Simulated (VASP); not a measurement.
# ZrC (Fm-3m) in VASP: notebook, part 2 of 2

VASP 6.6.1. Earlier steps stand in the parts before.

## Step 4: Single point, PBE

Input file INCAR:

```
SYSTEM = ZrC
  PREC = Accurate
  ENCUT = 200
  EDIFF = 1E-7
  ISMEAR = 0
  SIGMA = 0.1
  LREAL = .False.
  LASPH = .True.
  NELM = 60
  ALGO = Normal
  ISIF = 2
  LWAVE = .False.
  LCHARG = .False.
  GGA = PE
  NBANDS = 15
```

Input file KPOINTS:

```
regular mesh
0
Gamma
  12 12 12
  0 0 0
```

Input file POSCAR:

```
ZrC
1.0
    0.0000000000      2.3650000000      2.3650000000
    2.3650000000      0.0000000000      2.3650000000
    2.3650000000      2.3650000000      0.0000000000
Zr C
1 1
Direct
    0.5000000000      0.5000000000      0.5000000000
    0.0000000000      0.0000000000      0.0000000000
```

Potentials or basis: VASP PAW PBE potentials, release 64 (Zr_sv, C).

Started as:

```bash
$ cat potpaw_PBE.64/Zr_sv/POTCAR potpaw_PBE.64/C/POTCAR > POTCAR
$ mpirun -np 1 vasp_std > vasp.out
```

OUTCAR:

```text
SYSTEM = ZrC
   PREC = Accurate
   ENCUT = 200
   EDIFF = 1E-7
   ISMEAR = 0
   LREAL = .False.
   LASPH = .True.
   NELM = 60
   ISIF = 2
   GGA = PE

 ion  position               nearest neighbor table
   1  0.500  0.500  0.500-   2 2.37   2 2.37   2 2.37   2 2.37   2 2.37   2 2.37
   2  0.000  0.000  0.000-   1 2.37   1 2.37   1 2.37   1 2.37   1 2.37   1 2.37

  LATTYP: Found a face centered cubic cell.
 ALAT       =     4.7300000000

  Lattice vectors:

 A1 = (   0.0000000000,   2.3650000000,   2.3650000000)
 A2 = (   2.3650000000,   0.0000000000,   2.3650000000)
 A3 = (   2.3650000000,   2.3650000000,   0.0000000000)

Analysis of symmetry for initial positions (statically):
=====================================================================
 Subroutine PRICEL returns:
 Original cell was already a primitive cell.

 Routine SETGRP: Setting up the symmetry group for a
 face centered cubic supercell.

 Subroutine GETGRP returns: Found 48 space group operations
 (whereof 48 operations were pure point group operations)
 out of a pool of 48 trial point group operations.

The static configuration has the point symmetry O_h .

Analysis of symmetry for dynamics (positions and initial velocities):
=====================================================================
 Subroutine PRICEL returns:
 Original cell was already a primitive cell.

 Routine SETGRP: Setting up the symmetry group for a
 face centered cubic supercell.

 Subroutine GETGRP returns: Found 48 space group operations
 (whereof 48 operations were pure point group operations)
 out of a pool of 48 trial point group operations.

The dynamic configuration has the point symmetry O_h .

 Subroutine INISYM returns: Found 48 space group operations
 (whereof 48 operations are pure point group operations),
 and found     1 'primitive' translations

----------------------------------------------------------------------------------------

                                     Primitive cell

  volume of cell :      26.4560

  direct lattice vectors                    reciprocal lattice vectors
     0.000000000  2.365000000  2.365000000    -0.211416490  0.211416490  0.211416490
     2.365000000  0.000000000  2.365000000     0.211416490 -0.211416490  0.211416490
     2.365000000  2.365000000  0.000000000     0.211416490  0.211416490 -0.211416490

  length of vectors
     3.344615075  3.344615075  3.344615075     0.366184103  0.366184103  0.366184103

  position of ions in fractional coordinates (direct lattice)
     0.500000000  0.500000000  0.500000000
     0.000000000  0.000000000  0.000000000

  ion indices of the primitive-cell ions
   primitive index   ion index
                 1           1
                 2           2

----------------------------------------------------------------------------------------

 KPOINTS: regular mesh

Automatic generation of k-mesh.
 Grid dimensions read from file:
 generate k-points for:   12   12   12

 Generating k-lattice:

  Cartesian coordinates                     Fractional coordinates (reciprocal lattice)
    -0.017618041  0.017618041  0.017618041     0.083333333  0.000000000  0.000000000
     0.017618041 -0.017618041  0.017618041     0.000000000  0.083333333  0.000000000
     0.017618041  0.017618041 -0.017618041     0.000000000  0.000000000  0.083333333

  Length of vectors
     0.030515342  0.030515342  0.030515342

  Shift w.r.t. Gamma in fractional coordinates (k-lattice)
     0.000000000  0.000000000  0.000000000
[... 38 lines left out ...]
   ions per type =               1   1
   NGX,Y,Z   is equivalent  to a cutoff of   7.95,  7.95,  7.95 a.u.
   NGXF,Y,Z  is equivalent  to a cutoff of  15.91, 15.91, 15.91 a.u.
 SYSTEM =  ZrC
   PREC   = accura    normal or accurate (medium, high low for compatibility)
   ISTART =      0    job   : 0-new  1-cont  2-samecut
   ICHARG =      2    charge: 1-file 2-atom 10-const
   ISPIN  =      1    spin polarized calculation?
   LNONCOLLINEAR =      F non collinear calculations
   LSORBIT =      F    spin-orbit coupling
   LASPH  =      T    aspherical Exc in radial PAW
   ENCUT  =  200.0 eV  14.70 Ry    3.83 a.u.   3.86  3.86  3.86*2*pi/ulx,y,z
   NELM   =     60;   NELMIN=  2; NELMDL= -5     # of ELM steps
   EDIFF  = 0.1E-06   stopping-criterion for ELM
   LREAL  =      F    real-space projection
   EDIFFG = 0.1E-05   stopping-criterion for IOM
   NSW    =      0    number of steps for IOM
   IBRION =     -1    ionic relax: 0-MD 1-quasi-New 2-CG
   NFREE  =      0    steps in history (QN), initial steepest desc. (CG)
   ISIF   =      2    stress and relaxation
   ISYM   =      2    0-nonsym 1-usesym 2-fastsym
   POTIM  = 0.5000    time-step for ionic-motion
   TEBEG  =    0.0;   TEEND  =   0.0 temperature during run
   PSTRESS=    0.0 pullay stress
   NELECT =      16.0000    total number of electrons
   NUPDOWN=      -1.0000    fix difference up-down
   EMIN   =  10.00;   EMAX   =-10.00  energy-range for DOS
   EFERMI =   0.00;   METHOD = LEGACY
   ISMEAR =     0;   SIGMA  =   0.10  broadening in eV -4-tet -1-fermi 0-gaus
   EFERMI_NEDOS =   21; number of points for ismear=-14 and -15
   IALGO  =     38    algorithm
   IMIX   =      4    mixing-type and parameters
     AMIX     =   0.40;   BMIX     =  1.00
     AMIX_MAG =   1.60;   BMIX_MAG =  1.00
  volume/ion in A,a.u.               =      13.23        89.27
  Fermi-wavevector in a.u.,A,eV,Ry     =   1.384439  2.616209 26.077880  1.916670
  Thomas-Fermi vector in A             =   2.508943
   LORBIT       =      0    0 simple, 1 ext, 2 COOP (PROOUT), +10 PAW based schemes
   GGA     = PE    functional components
   LHFCALC =     F    Hartree Fock is set to
   AEXX    =    0.0000 exact exchange contribution
   IVDW    =     0    specifies the selected vdW correction
   LEPSILON=     F    determine dielectric tensor
   LRPA    =     F    only Hartree local field effects (RPA)
 non-spin polarized calculation
 Gauss-broadening in eV      SIGMA  =   0.10
  energy-cutoff  :      200.00
  volume of cell :       26.46
 maximum number of plane-waves:       178
   NGX =  7   NGY =  7   NGZ =  7

 number of electron      16.0000004 magnetization

 Free energy of the ion-electron system (eV)
  ---------------------------------------------------
  ext. energy  EPLUGINS =         0.00000000
  ---------------------------------------------------
  free energy    TOTEN  =       -19.48921495 eV

  energy without entropy =      -19.48709713  energy(sigma->0) =      -19.48815604

 E-fermi :   9.5838     XC(G=0): -12.0467

 val. band max:        9.4951036081   @ k =   0.4167   0.4167   0.0000
 cond. band min:       9.5981011164   @ k =   0.5000   0.5000   0.0000
 fundamental gap:      0.1029975083
 Fermi energy:         9.5838340664

 k-point     1 :       0.0000    0.0000    0.0000
  band No.  band energies     occupation
      1     -38.7276      2.00000
      2     -16.4344      2.00000
      3     -16.4344      2.00000
      4     -16.4344      2.00000
      5      -2.0718      2.00000
      6      10.5150      0.00000
      7      10.5150      0.00000
      8      10.5150      0.00000
      9      10.5560      0.00000
     10      10.5560      0.00000
     11      10.5560      0.00000
     12      12.2152      0.00000
     13      12.2152      0.00000
     14      16.2773      0.00000
[... 401 lines left out ...]
      2     -17.1416      2.00000
      3     -16.6278      2.00000
      4     -16.5250      2.00000
      5       0.3798      2.00000
      6       4.8788      2.00000
      7       6.9184      2.00000
      8       6.9437      2.00000
      9      13.1253      0.00000
     10      13.6590      0.00000
     11      14.2872      0.00000
     12      17.2585      0.00000
     13      18.8299      0.00000
     14      19.1519      0.00000
     15      22.7569      0.00000

 [... further k-points ...]

------------------------ aborting loop because EDIFF is reached ----------------------------------------

  FORCE on cell =-STRESS in cart. coord.  units (eV):
  Direction    XX          YY          ZZ          XY          YZ          ZX
  --------------------------------------------------------------------------------------
  -------------------------------------------------------------------------------------
  Total       -6.2082561     -6.2082561     -6.2082561     -0.0000000      0.0000000     -0.0000000
  in kB     -375.9731000   -375.9731000   -375.9731000     -0.0000000      0.0000000     -0.0000000
  external PRESSURE =    -375.9731000 kB  Pullay stress =       0.0000000 kB

 VOLUME and BASIS-vectors are now :
 -----------------------------------------------------------------------------
  energy-cutoff  :      200.00
  volume of cell :       26.46
      direct lattice vectors                 reciprocal lattice vectors
     0.000000000  2.365000000  2.365000000    -0.211416490  0.211416490  0.211416490
     2.365000000  0.000000000  2.365000000     0.211416490 -0.211416490  0.211416490
     2.365000000  2.365000000  0.000000000     0.211416490  0.211416490 -0.211416490

 POSITION                                       TOTAL-FORCE (eV/Angst)
 -----------------------------------------------------------------------------------
      2.36500      2.36500      2.36500        -0.000000      0.000000      0.000000
      0.00000      0.00000      0.00000         0.000000     -0.000000     -0.000000
 -----------------------------------------------------------------------------------
    total drift:                                0.000000      0.000000      0.000000

  FREE ENERGIE OF THE ION-ELECTRON SYSTEM (eV)
  ---------------------------------------------------
  free  energy   TOTEN  =       -19.4892149465 eV

  energy  without entropy=      -19.4870971277  energy(sigma->0) =      -19.48815604
```

Run time: 9.7 s. Hardware: 1 thread of AMD EPYC 7R13 (Zen 3), shared host; peak memory 0.08 GiB.

The run converged, but a check on its numbers failed (symmetry, net force, bounds or a known fault of this set-up), so they aren't taken as properties of the crystal.

Caveat: the cutoff lies under the usual one of these potentials, so the numbers hold a large basis-set error; the pressure on the cell as given is tens of GPa.
